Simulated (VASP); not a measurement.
# AlH3 (R-3c) in VASP: a series of runs

One crystal, AlH3, is run at these levels: PBEsol, r2SCAN; tasks: single point.

All numbers are computed with VASP 6.6.1; they aren't measurements. Logs are shortened: lines on timing, memory, paths and dates and some standing lists are left out, and cuts for length are marked.

### Step 1. The structure

The structure is trigonal, space group R-3c (No. 167). Conventional cell: a = 4.341 Å, b = 4.341 Å, c = 11.772 Å, α = 90.00°, β = 90.00°, γ = 120.00°. Around Al (site symmetry -3) lie 6 H at 1.72 Å. Around H (site symmetry 2) lie 2 Al at 1.72 Å.

The cell comes from a database or a generator and needn't be the stable form of this composition.

### Step 2. Single point, PBEsol

File INCAR:

```
SYSTEM = AlH3
ALGO = Normal
EDIFF = 1E-6
ENCUT = 700
GGA = PS
ISIF = 2
ISMEAR = 0
LASPH = .True.
LCHARG = .False.
LREAL = .False.
LWAVE = .False.
NBANDS = 16
NELM = 60
PREC = Accurate
SIGMA = 0.02
```

File KPOINTS:

```
k-points
0
Gamma
  9 9 9
  0 0 0
```

File POSCAR:

```
AlH3
1.0
    2.1705400000      1.2531600000      3.9240600000
   -2.1705400000      1.2531600000      3.9240600000
    0.0000000000     -2.5063300000      3.9240600000
Al H
2 6
Direct
    0.5000000000      0.5000000000      0.5000000000
    0.0000000000      0.0000000000      0.0000000000
    0.4030900000      0.7500000000      0.0969100000
    0.7500000000      0.0969100000      0.4030900000
    0.9030900000      0.5969100000      0.2500000000
    0.2500000000      0.9030900000      0.5969100000
    0.5969100000      0.2500000000      0.9030900000
    0.0969100000      0.4030900000      0.7500000000
```

Potentials or basis: VASP PAW PBE potentials, release 64 (Al, H).

Started as:

```sh
$ cat potpaw_PBE.64/Al/POTCAR potpaw_PBE.64/H/POTCAR > POTCAR
$ mpirun -np 1 vasp_std > vasp.out
```

OUTCAR:

```text
SYSTEM = AlH3
   EDIFF = 1E-6
   ENCUT = 700
   GGA = PS
   ISIF = 2
   ISMEAR = 0
   LASPH = .True.
   LREAL = .False.
   NELM = 60
   PREC = Accurate

 ion  position               nearest neighbor table
   1  0.500  0.500  0.500-   4 1.72   6 1.72   5 1.72   8 1.72   7 1.72   3 1.72   2 3.18   2 3.18
                             2 3.18   2 3.18   2 3.18   2 3.18
   2  0.000  0.000  0.000-   3 1.72   7 1.72   5 1.72   8 1.72   4 1.72   6 1.72   1 3.18   1 3.18
                             1 3.18   1 3.18   1 3.18   1 3.18
   3  0.403  0.750  0.097-   2 1.72   1 1.72
   4  0.750  0.097  0.403-   1 1.72   2 1.72
   5  0.903  0.597  0.250-   1 1.72   2 1.72
   6  0.250  0.903  0.597-   1 1.72   2 1.72
   7  0.597  0.250  0.903-   2 1.72   1 1.72
   8  0.097  0.403  0.750-   1 1.72   2 1.72

  LATTYP: Found a trigonal (rhomboedric) cell.
 ALAT       =     4.6561680340
 COS(alpha) =     0.5653810082

  Lattice vectors:

 A1 = (   2.1705400000,   1.2531600000,   3.9240600000)
 A2 = (  -2.1705400000,   1.2531600000,   3.9240600000)
 A3 = (   0.0000000000,  -2.5063300000,   3.9240600000)

Analysis of symmetry for initial positions (statically):
=====================================================================
 Subroutine PRICEL returns:
 Original cell was already a primitive cell.

 Routine SETGRP: Setting up the symmetry group for a
 trigonal (rhombohedral) supercell.

 Subroutine GETGRP returns: Found 12 space group operations
 (whereof  6 operations were pure point group operations)
 out of a pool of 12 trial point group operations.

The static configuration has the point symmetry S_6 .
 The point group associated with its full space group is D_3d.

Analysis of symmetry for dynamics (positions and initial velocities):
=====================================================================
 Subroutine PRICEL returns:
 Original cell was already a primitive cell.

 Routine SETGRP: Setting up the symmetry group for a
 trigonal (rhombohedral) supercell.

 Subroutine GETGRP returns: Found 12 space group operations
 (whereof  6 operations were pure point group operations)
 out of a pool of 12 trial point group operations.

The dynamic configuration has the point symmetry S_6 .
 The point group associated with its full space group is D_3d.

 Subroutine INISYM returns: Found 12 space group operations
 (whereof  6 operations are pure point group operations),
 and found     1 'primitive' translations

----------------------------------------------------------------------------------------

                                     Primitive cell

  volume of cell :      64.0416

  direct lattice vectors                    reciprocal lattice vectors
     2.170540000  1.253160000  3.924060000     0.230357423  0.132996763  0.084946147
    -2.170540000  1.253160000  3.924060000    -0.230357423  0.132996763  0.084946147
     0.000000000 -2.506330000  3.924060000     0.000000000 -0.265993526  0.084945808

  length of vectors
     4.656168034  4.656168034  4.656171920     0.279228453  0.279228453  0.279228125

  position of ions in fractional coordinates (direct lattice)
     0.500000000  0.500000000  0.500000000
     0.000000000  0.000000000  0.000000000
     0.403090000  0.750000000  0.096910000
     0.750000000  0.096910000  0.403090000
     0.903090000  0.596910000  0.250000000
     0.250000000  0.903090000  0.596910000
     0.596910000  0.250000000  0.903090000
     0.096910000  0.403090000  0.750000000

  ion indices of the primitive-cell ions
   primitive index   ion index
                 1           1
                 2           2
                 3           3
                 4           4
                 5           5
                 6           6
                 7           7
                 8           8

----------------------------------------------------------------------------------------

 KPOINTS: k-points

Automatic generation of k-mesh.
 Grid dimensions read from file:
 generate k-points for:    9    9    9

 Generating k-lattice:

  Cartesian coordinates                     Fractional coordinates (reciprocal lattice)
     0.025595269  0.014777418  0.009438461     0.111111111  0.000000000 -0.000000000
    -0.025595269  0.014777418  0.009438461     0.000000000  0.111111111 -0.000000000
     0.000000000 -0.029554836  0.009438423    -0.000000000 -0.000000000  0.111111111

  Length of vectors
     0.031025384  0.031025384  0.031025347

  Shift w.r.t. Gamma in fractional coordinates (k-lattice)
     0.000000000  0.000000000  0.000000000

 Subroutine IBZKPT returns following result:
 ===========================================

 Found     85 irreducible k-points:

 Following reciprocal coordinates:
            Coordinates               Weight
  0.000000  0.000000  0.000000      1.000000
  0.111111 -0.000000  0.000000      6.000000
  0.222222 -0.000000 -0.000000      6.000000
  0.333333  0.000000 -0.000000      6.000000
[... 91 lines left out ...]

 k-point     2 :       0.1111   -0.0000    0.0000
  band No.  band energies     occupation
      1      -7.5729      2.00000
      2      -1.1418      2.00000
      3      -0.6441      2.00000
      4      -0.2209      2.00000
      5       1.0368      2.00000
      6       1.1657      2.00000
[... 8 lines left out ...]
     15      12.9490      0.00000
     16      16.9073      0.00000

 k-point     3 :       0.2222   -0.0000   -0.0000
  band No.  band energies     occupation
      1      -7.1860      2.00000
      2      -2.0064      2.00000
      3      -0.8696      2.00000
      4      -0.3592      2.00000
      5       0.6359      2.00000
      6       0.9745      2.00000
[... 8 lines left out ...]
     15      14.0509      0.00000
     16      14.9864      0.00000

 k-point     4 :       0.3333    0.0000   -0.0000
  band No.  band energies     occupation
      1      -6.5485      2.00000
      2      -3.3267      2.00000
      3      -0.6757      2.00000
      4      -0.4373      2.00000
      5       0.2031      2.00000
      6       0.5873      2.00000
[... 8 lines left out ...]
     15      13.6064      0.00000
     16      15.2902      0.00000

 k-point     5 :       0.4444   -0.0000   -0.0000
  band No.  band energies     occupation
      1      -5.6732      2.00000
      2      -4.5839      2.00000
      3      -0.3953      2.00000
      4      -0.3879      2.00000
      5      -0.1030      2.00000
      6       0.1292      2.00000
[... 8 lines left out ...]
     15      13.7914      0.00000
     16      15.5332      0.00000

 k-point     6 :       0.1111    0.1111    0.0000
  band No.  band energies     occupation
      1      -7.5367      2.00000
      2      -1.2923      2.00000
      3      -0.4420      2.00000
      4      -0.4418      2.00000
      5       0.8818      2.00000
      6       1.2062      2.00000
[... 8 lines left out ...]
     15      13.1577      0.00000
     16      16.4267      0.00000
[... 267 lines left out ...]
 k-point    21 :       0.4444    0.3333    0.0000
  band No.  band energies     occupation
      1      -5.6928      2.00000
      2      -2.6605      2.00000
      3      -2.5070      2.00000
      4      -1.7169      2.00000
      5      -1.2729      2.00000
      6       1.1679      2.00000
[... 8 lines left out ...]
     15      13.6695      0.00000
     16      14.5061      0.00000

 k-point    22 :      -0.4444    0.3333   -0.0000
  band No.  band energies     occupation
      1      -4.9649      2.00000
      2      -3.6928      2.00000
      3      -2.9472      2.00000
      4      -1.5625      2.00000
      5      -1.0475      2.00000
      6       1.2771      2.00000
[... 8 lines left out ...]
     15      14.3196      0.00000
     16      15.5239      0.00000

 k-point    23 :      -0.3333    0.3333    0.0000
  band No.  band energies     occupation
      1      -4.6895      2.00000
      2      -4.2884      2.00000
      3      -2.9104      2.00000
      4      -1.2296      2.00000
      5      -0.7152      2.00000
      6       1.0681      2.00000
[... 8 lines left out ...]
     15      14.3383      0.00000
     16      16.3630      0.00000

 k-point    24 :       0.4444    0.4444   -0.0000
  band No.  band energies     occupation
      1      -5.3086      2.00000
      2      -3.2308      2.00000
      3      -2.1836      2.00000
      4      -1.8307      2.00000
      5      -1.6907      2.00000
      6       0.9965      2.00000
[... 8 lines left out ...]
     15      13.5875      0.00000
     16      13.9901      0.00000

 [... further k-points ...]

------------------------ aborting loop because EDIFF is reached ----------------------------------------

  FORCE on cell =-STRESS in cart. coord.  units (eV):
  Direction    XX          YY          ZZ          XY          YZ          ZX
  --------------------------------------------------------------------------------------
  -------------------------------------------------------------------------------------
  Total        0.0116839      0.0116840      0.0131417      0.0000000     -0.0000000      0.0000000
  in kB        0.2923058      0.2923065      0.3287753      0.0000000     -0.0000003      0.0000000
  external PRESSURE =       0.3044626 kB  Pullay stress =       0.0000000 kB

 VOLUME and BASIS-vectors are now :
 -----------------------------------------------------------------------------
  energy-cutoff  :      700.00
  volume of cell :       64.04
      direct lattice vectors                 reciprocal lattice vectors
     2.170540000  1.253160000  3.924060000     0.230357423  0.132996763  0.084946147
    -2.170540000  1.253160000  3.924060000    -0.230357423  0.132996763  0.084946147
     0.000000000 -2.506330000  3.924060000     0.000000000 -0.265993526  0.084945808

 POSITION                                       TOTAL-FORCE (eV/Angst)
 -----------------------------------------------------------------------------------
      0.00000     -0.00001      5.88609        -0.000000     -0.000000     -0.000000
      0.00000      0.00000      0.00000        -0.000000     -0.000000     -0.000000
     -0.75298      1.20212      4.90507         0.000025      0.000043     -0.000000
      1.41756      0.05104      4.90507         0.000025     -0.000043      0.000000
      0.66458      1.25316      6.86710         0.000050      0.000000      0.000000
     -1.41756     -0.05105      6.86711        -0.000025      0.000043     -0.000000
      0.75298     -1.20213      6.86710        -0.000025     -0.000043      0.000000
     -0.66458     -1.25317      4.90508        -0.000050      0.000000     -0.000000
 -----------------------------------------------------------------------------------
    total drift:                               -0.000000     -0.000000     -0.000000

  FREE ENERGIE OF THE ION-ELECTRON SYSTEM (eV)
  ---------------------------------------------------
  free  energy   TOTEN  =       -27.9920944934 eV

  energy  without entropy=      -27.9920944934  energy(sigma->0) =      -27.99209449
```

Run time: 51 s. Hardware: 1 thread of Intel Xeon 6975P-C (Granite Rapids), shared host; peak memory 0.29 GiB.

Results:

```
Free energy            : -27.9921 eV
Pressure               : 0.0 GPa
Band gap on the k mesh : 2.39 eV, indirect (least direct gap 2.52 eV)
```

Caveat: the PAW data sets were made with another functional, which shifts forces and pressure a little; an odd mesh through Γ misses points on the zone boundary, where band edges often lie.

### Step 3. Single point, PBEsol

INCAR, as its differences from that of step 2:

```diff
@@ -3,3 +3,3 @@
 EDIFF = 1E-6
-ENCUT = 700
+ENCUT = 520
 GGA = PS
```

File KPOINTS:

```
k-points
0
Gamma
  12 12 12
  0 0 0
```

POSCAR is that of step 2.

Potentials or basis: VASP PAW PBE potentials, release 64 (Al, H).

Started as:

```sh
$ cat potpaw_PBE.64/Al/POTCAR potpaw_PBE.64/H/POTCAR > POTCAR
$ mpirun -np 1 vasp_std > vasp.out
```

Run time: 63 s. Hardware: 1 thread of Intel Xeon 6975P-C (Granite Rapids), shared host; peak memory 0.3 GiB.

Results (log left out):

```yaml
Free_energy: -27.9892 eV
Pressure: -0.1 GPa
Band_gap_on_the_k_mesh: 2.39 eV, indirect (least direct gap 2.52 eV)
```

Levels at points of the mesh, in eV from the valence-band top:
```csv
k point,band 2,band 3,band 4,band 5,band 6,band 7,band 8,band 9,band 10,band 11
"(0.00, 0.00, 0.00)",-2.44,-1.48,-1.48,-0.13,-0.13,2.39,5.65,5.71,5.71,7.02
"(0.50, 0.00, 0.00)",-6.48,-1.67,-1.67,-1.39,-1.39,3.79,3.79,7.28,7.28,10.09
"(0.50, 0.50, 0.00)",-4.87,-3.54,-3.20,-3.05,-0.34,5.49,7.65,7.80,7.86,10.06
"(0.50, 0.50, 0.50)",-6.87,-1.11,-1.11,-1.11,-1.11,4.97,4.97,8.07,8.07,8.07
```

Caveat: the PAW data sets were made with another functional, which shifts forces and pressure a little.

### Step 4. Single point, PBEsol

INCAR, as its differences from that of step 3:

```diff
@@ -14,2 +14,2 @@
 PREC = Accurate
-SIGMA = 0.02
+SIGMA = 0.5
```

File KPOINTS:

```
k-points
0
Gamma
  9 9 9
  0 0 0
```

POSCAR is that of step 3.

Started as:

```sh
$ cat potpaw_PBE.64/Al/POTCAR potpaw_PBE.64/H/POTCAR > POTCAR
$ mpirun -np 1 vasp_std > vasp.out
```

Wall time 29 s (1 thread of Intel Xeon 6975P-C (Granite Rapids), shared host); peak memory 0.23 GiB.

Results (log left out):

```
Free energy            : -27.9893 eV
Pressure               : -0.1 GPa
Band gap on the k mesh : 2.39 eV, indirect (least direct gap 2.52 eV)
```

Levels at points of the mesh, in eV from the valence-band top:
| k point | band 3 | band 4 | band 5 | band 6 | band 7 | band 8 | band 9 | band 10 |
| --- | --- | --- | --- | --- | --- | --- | --- | --- |
| (0.00, 0.00, 0.00) | -1.47 | -1.47 | -0.13 | -0.13 | 2.39 | 5.65 | 5.72 | 5.72 |

Caveat: the PAW data sets were made with another functional, which shifts forces and pressure a little; an odd mesh through Γ misses points on the zone boundary, where band edges often lie. As with any semilocal functional, this PBEsol gap is likely too small.

### Step 5. Single point, PBEsol

INCAR, as its differences from that of step 4:

```diff
@@ -3,3 +3,3 @@
 EDIFF = 1E-6
-ENCUT = 520
+ENCUT = 900
 GGA = PS
@@ -14,2 +14,2 @@
 PREC = Accurate
-SIGMA = 0.5
+SIGMA = 0.02
```

KPOINTS is that of step 4.

POSCAR is that of step 4.

Potentials or basis: VASP PAW PBE potentials, release 64 (Al, H_h).

Started as:

```sh
$ cat potpaw_PBE.64/Al/POTCAR potpaw_PBE.64/H_h/POTCAR > POTCAR
$ mpirun -np 1 vasp_std > vasp.out
```

Run time: 75 s. Hardware: 1 thread of Intel Xeon 6975P-C (Granite Rapids), shared host; peak memory 0.41 GiB.

Results (log left out):

| Property | Result |
| --- | --- |
| Free energy | -27.6721 eV |
| Pressure | -0.1 GPa |
| Band gap on the k mesh | 2.39 eV, indirect (least direct gap 2.52 eV) |

Levels at points of the mesh, in eV from the valence-band top:
| k point | band 3 | band 4 | band 5 | band 6 | band 7 | band 8 | band 9 | band 10 |
| --- | --- | --- | --- | --- | --- | --- | --- | --- |
| (0.00, 0.00, 0.00) | -1.47 | -1.47 | -0.13 | -0.13 | 2.39 | 5.65 | 5.72 | 5.72 |

Caveat: the PAW data sets were made with another functional, which shifts forces and pressure a little; an odd mesh through Γ misses points on the zone boundary, where band edges often lie. PBEsol gaps usually lie below the measured ones, often by a third to a half.

### Step 6. Single point, r2SCAN

File INCAR:

```
SYSTEM = AlH3
ALGO = Normal
EDIFF = 1E-6
ENCUT = 520
ISIF = 2
ISMEAR = 0
LASPH = .True.
LCHARG = .False.
LMIXTAU = .True.
LREAL = .False.
LWAVE = .False.
METAGGA = R2SCAN
NBANDS = 16
NELM = 60
PREC = Accurate
SIGMA = 0.02
```

KPOINTS is that of step 5.

POSCAR is that of step 5.

Potentials or basis: VASP PAW PBE potentials, release 64 (Al, H).

Started as:

```sh
$ cat potpaw_PBE.64/Al/POTCAR potpaw_PBE.64/H/POTCAR > POTCAR
$ mpirun -np 1 vasp_std > vasp.out
```

Wall time 2.9 min (1 thread of Intel Xeon 6975P-C (Granite Rapids), shared host); peak memory 0.25 GiB.

The run converged. Its results:

```
Free energy            : -34.7327 eV
Pressure               : -1.3 GPa
Largest force          : 0.183 eV/Å
Band gap on the k mesh : 3.23 eV, indirect (least direct gap 3.36 eV)
```

Forces on the atoms (eV/Å):
```
Al   0.000  0.000  0.000
Al   0.000  0.000  0.000
H   -0.091 -0.158  0.000
H   -0.091  0.158  0.000
H   -0.183  0.000  0.000
H    0.091 -0.158  0.000
H    0.091  0.158  0.000
H    0.183  0.000  0.000
```

Stress tensor (GPa, compression positive):
```
-1.56  0.00  0.00
 0.00 -1.56  0.00
 0.00  0.00 -0.92
```

Levels at points of the mesh, in eV from the valence-band top:
```csv
k point,band 3,band 4,band 5,band 6,band 7,band 8,band 9,band 10
"(0.00, 0.00, 0.00)",-1.46,-1.46,-0.13,-0.13,3.23,6.57,6.57,6.58
```

Caveat: the PAW data sets were made with another functional, which shifts forces and pressure a little; an odd mesh through Γ misses points on the zone boundary, where band edges often lie.

### Step 7. The runs side by side

```tsv
level	potentials or basis	k mesh	cutoff (eV)	smearing	gap on the mesh (eV)	pressure (GPa)
PBEsol	VASP PAW PBE potentials, release 64 (Al, H)	9 × 9 × 9	700	gaussian 0.02 eV	2.39	0.0
PBEsol	VASP PAW PBE potentials, release 64 (Al, H)	12 × 12 × 12	520	gaussian 0.02 eV	2.39	-0.1
PBEsol	VASP PAW PBE potentials, release 64 (Al, H)	9 × 9 × 9	520	gaussian 0.5 eV	2.39	-0.1
PBEsol	VASP PAW PBE potentials, release 64 (Al, H_h)	9 × 9 × 9	900	gaussian 0.02 eV	2.39	-0.1
r2SCAN	VASP PAW PBE potentials, release 64 (Al, H)	9 × 9 × 9	520	gaussian 0.02 eV	3.23	-1.3
```

Alike in all rows: task single point; no spin polarisation; cell as given.

Caveats: the PAW data sets were made with another functional, which shifts forces and pressure a little; an odd mesh through Γ misses points on the zone boundary, where band edges often lie (some runs).

Absolute energies hang on the potentials; compare differences alone.
